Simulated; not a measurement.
# SiO2 under pressure: fit and missing row

SiO2, Ima2, a = 9.789 Å, b = 8.533 Å, c = 5.091 Å. This isn't the usual stable structure of the compound. The program: LDA, PAW, 420 eV, Γ-centred 6×6×6 mesh on 12 atoms, Gaussian smearing 0.02 eV; no spin polarisation. Cell and atoms are relaxed at each pressure, and no other structure is tried, so the rows at high pressure may lie past a change of phase.

```
V (Å³/atom) P (GPa)
      8.841        ?
     10.076    11.98
     14.436     4.01
     17.008     0.96
     17.720    -0.01
     18.514    -1.03
```

Task: Take V0 = 17.720 Å³/atom, count pressures from its P0 = -0.01 GPa, fit the third-order Birch–Murnaghan form to the other rows, and predict the missing pressure.

Result: With the Eulerian strain f = ½[(V0/V)^(2/3) − 1] and y = (P − P0)/[3f(1 + 2f)^(5/2)], the form is the line y = B0 + 1.5 B0 (B0′ − 4) f. Rows (f, y): 0.22848, 6.83; 0.07321, 13.01; 0.01386, 21.79; -0.01440, 25.40. Means f = 0.07529, y = 16.758; Σ(Δf)² = 0.03529, ΣΔfΔy = -2.597; the slope is their ratio. y = 22.30 − 73.60 f GPa, so B0 = 22.3 GPa and B0′ = 4 + 2 × (-73.60)/(3 × 22.30) = 1.80. At V = 8.841, f = 0.29484, y = 0.600 and P = 1.68 GPa. The run gave 24.99 GPa, so the fit is 23.31 GPa too low, 90 % of the span of the series, against an rms of 1.33 GPa on the fitted rows. The row lies outside the fitted range. The points of y bend away from a line: a fourth-order term fitted to them gives P = 28.47 GPa at this row's volume (the line 1.68, the run 24.99). With a term in f² added B0′ becomes -0.77, so this figure hangs on the form. A B0′ outside 2 to 8 is unusual except in layered or molecular crystals, and here it hangs on few rows.

The mesh isn't the same in all rows (6×6×6, 8×8×8).

Cost: 6 runs of about 61 core-minutes in all, on Arm Neoverse V1 (shared hosts).